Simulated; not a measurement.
Theory: DFT PBE, scalar-relativistic, plane waves, PAW. All cells share a 420 eV cutoff and Γ-centred k meshes spaced at most about 0.3 Å⁻¹ (2π included). No spin polarisation.

These are static total energies at zero pressure.

Two forms of ZnCd₃S₄ were relaxed alike.

A.

```cif
data_structure
_symmetry_space_group_name_H-M 'P3m1'
_symmetry_Int_Tables_number 156
_cell_length_a 4.0987
_cell_length_b 4.0987
_cell_length_c 13.4891
_cell_angle_alpha 90.000
_cell_angle_beta 90.000
_cell_angle_gamma 120.000
_cell_volume 196.25
loop_
_atom_site_label
_atom_site_type_symbol
_atom_site_symmetry_multiplicity
_atom_site_Wyckoff_symbol
_atom_site_fract_x
_atom_site_fract_y
_atom_site_fract_z
_atom_site_occupancy
Zn1 Zn 1 b 0.33333 0.66667 0.25009 1
Cd1 Cd 1 a 0.00000 0.00000 0.00949 1
Cd2 Cd 1 a 0.00000 0.00000 0.49267 1
Cd3 Cd 1 c 0.66667 0.33333 0.75106 1
S1 S 1 a 0.00000 0.00000 0.19959 1
S2 S 1 a 0.00000 0.00000 0.68204 1
S3 S 1 b 0.33333 0.66667 0.42461 1
S4 S 1 c 0.66667 0.33333 0.94046 1
```

B.

```cif
data_structure
_symmetry_space_group_name_H-M 'P-43m'
_symmetry_Int_Tables_number 215
_cell_length_a 5.8032
_cell_length_b 5.8032
_cell_length_c 5.8032
_cell_angle_alpha 90.000
_cell_angle_beta 90.000
_cell_angle_gamma 90.000
_cell_volume 195.43
loop_
_atom_site_label
_atom_site_type_symbol
_atom_site_symmetry_multiplicity
_atom_site_Wyckoff_symbol
_atom_site_fract_x
_atom_site_fract_y
_atom_site_fract_z
_atom_site_occupancy
Zn1 Zn 1 a 0.00000 0.00000 0.00000 1
Cd1 Cd 3 c 0.00000 0.50000 0.50000 1
S1 S 4 e 0.76311 0.76311 0.23689 1
```

Task: Which form is favoured at zero pressure, and by what margin per atom?

Result: B is lower, by 13 meV/atom. A has space group P3m1 (No. 156), 24.5 Å³/atom and a gap of 1.15 eV on its mesh; B has Zn and Cd ordered on zinc blende sites, space group P-43m (No. 215), 24.4 Å³/atom and a gap of 1.21 eV. In A, Zn is surrounded by 4 S at 2.35–2.46 Å; Cd on its first site has 4 S at 2.54–2.56 Å; S on its first site is surrounded by 3 Zn at 2.46 Å and 1 Cd at 2.56 Å; 5 more sites not described. In B, Zn is surrounded by 4 S at 2.38 Å; Cd has 4 S at 2.56 Å; S is surrounded by 1 Zn at 2.38 Å and 3 Cd at 2.56 Å. Origin: A, invented; B, reached from a Materials Project cell.

Kohn–Sham gaps at this level usually fall short of measured ones. Cells relaxed within their symmetry can be saddle points.
